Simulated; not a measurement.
**CdTe with a Te vacancy: field gradients at two levels of theory**

Cell: a supercell of CdTe (zinc blende type, F-43m) built from a COD entry, with the ions relaxed around the defect (PBE).

Space group F-43m (No. 216); a = 19.2300 Å.

| site | Wyckoff | site symmetry | x | y | z |
| --- | --- | --- | --- | --- | --- |
| Cd1 | 16e | .3m | 0.4010 | 0.0990 | 0.4010 |
| Cd3 | 24g | 2.mm | 0.7500 | 0.0818 | 0.7500 |
| Cd5 | 48h | ..m | 0.7539 | 0.9178 | 0.5822 |
| Cd14 | 4d | -43m | 0.7500 | 0.7500 | 0.7500 |
| Cd18 | 16e | .3m | 0.0851 | 0.5851 | 0.9149 |
| Te28 | 48h | ..m | 0.6671 | 0.9959 | 0.6671 |
| Te31 | 16e | .3m | 0.8329 | 0.8329 | 0.6671 |
| Te35 | 16e | .3m | 0.1677 | 0.6677 | 0.8323 |
| Te41 | 24f | 2.mm | 0.0000 | 0.6641 | 0.0000 |

One atom of each set is listed; the run and its k-mesh use a cell of 53 atoms with edges of 13.60, 13.60, 13.60 Å.

First run. Method: Kohn–Sham DFT, PBE, plane waves and PAW, scalar-relativistic, 420 eV cutoff, Γ-centred 2×2×2 k-points, Fermi–Dirac smearing 0.01 eV, cell charge +2.

| site | V_zz (10²¹ V/m²) | η |
| --- | --- | --- |
| Cd1 | 24.5 | 0.00 |
| Cd3 | 0.86 | 0.66 |
| Cd5 | -2.49 | 0.80 |
| Cd18 | -1.70 | 0.00 |
| Te28 | 7.47 | 0.29 |
| Te31 | 0.21 | 0.00 |
| Te35 | -1.02 | 0.00 |
| Te41 | 2.41 | 0.49 |

Second run. The same atoms and settings, except that the functional is r2SCAN and the cutoff is 500 eV.

Task: What does the second run give?

Result: 

```csv
site,V_zz,η,change of V_zz
Cd1,25.9,0.00,+1.41
Cd3,0.91,0.69,+0.05
Cd5,-2.70,0.80,-0.21
Cd18,-1.81,0.00,-0.11
Te28,7.50,0.33,+0.03
Te31,0.19,0.00,-0.02
Te35,-1.14,0.00,-0.12
Te41,2.32,0.53,-0.09
```

The largest change of V_zz is on Cd1, from 24.5 to 25.9. In per cent, |V_zz| changes by +6 to +8 on Cd, -4 to +12 on Te (all sites that start above 0.5). Sites without a gradient aren't listed.

The defect repeats with the cell of 53 atoms, so it feels its images: sites between two images don't show the values beside a lone defect, and zeros or small values of η there can come from the images' arrangement. A uniform background compensates the cell's charge. Without spin–orbit coupling the gradients at and beside Te can be off by some per cent, at some sites by more.
For the first run: With a gap of 0.8 eV on this mesh, small gradients can still move by 0.1 × 10²¹ V/m² or more as the k-mesh gets denser.

Of two timed runs behind this (inputs of 53 atoms), the shorter took 4.4 min of wall time and the longer 8 min, on 4 threads of Arm Neoverse V2. Launch command: `dft run input.yaml --threads 4 --pin off --max-ram 10240MiB --backend cpu --events-out ev --progress --plain --runs-dir out`. The hosts were shared with other jobs. The program was a development build.
